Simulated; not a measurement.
## AgCl: from pressures at one cell to lattice constants

```yaml
crystal:
  lattice:
    - [0.00000, 2.77315, 2.77315]
    - [2.77315, 0.00000, 2.77315]
    - [2.77315, 2.77315, 0.00000]
  atoms:
    - { symbol: Ag, position: [0.50000, 0.50000, 0.50000] }
    - { symbol: Cl, position: [0.00000, 0.00000, 0.00000] }
```

The cell is COD entry 9011666, as deposited and not checked against the literature; nothing was relaxed.

All-electron LAPW, scalar-relativistic.

Sampling and basis: a Γ-centred 9×9×9 k mesh, Fermi–Dirac smearing of 0.01 eV, basis error target 0.5 meV/atom, no spin polarisation.

With PBE, a Birch–Murnaghan fit over five volumes gives V0 = 22.09 Å³/atom, B0 = 41.9 GPa and B0′ = 5.27. At the listed cell (21.33 Å³/atom) the functionals give these pressures:

```csv
functional,P (GPa)
PBE,1.61
LDA,-5.57
PBEsol,-2.64
r²SCAN,-0.02
```

Taking the stiffness at this cell, B = B0 + B0′P = 50.4 GPa, to hold for all functionals, estimate each one's zero-pressure volume for this shape.

Murnaghan's form from the cell, V0 = V (1 − B0′P/B)^(−1/B0′), gives PBEsol 20.36, r²SCAN 21.32 Å³/atom, against 22.09 for PBE; in length, PBEsol -2.7 %, r²SCAN -1.2 % from PBE. Each functional's own stiffness differs, by 20 to 30 % at times, and the shifts of volume are uncertain by as much. LDA lies too far from zero pressure for this estimate.

A second r²SCAN run at V/V(cell) = 0.96 gives 2.26 GPa. Use both r²SCAN points to improve its estimate.

The mean modulus over that step is −ΔP/Δln V = 56 GPa. A Murnaghan curve with the same B0′ through both points has B0 = 50 GPa and V0 = 21.32 Å³/atom, which confirms the first estimate of 21.32.

Run times: 8 timed runs behind this (inputs of 2 atoms) took 5.7 to 11 s of wall time each (median 6.1 s), on one thread of Arm Neoverse V2 (where recorded). Launch command: `dft run input.yaml --threads 1 --pin off --max-ram 2048MiB --backend cpu --events-out ev --progress --plain --runs-dir out`. Some hosts were shared, and the program was a development build.
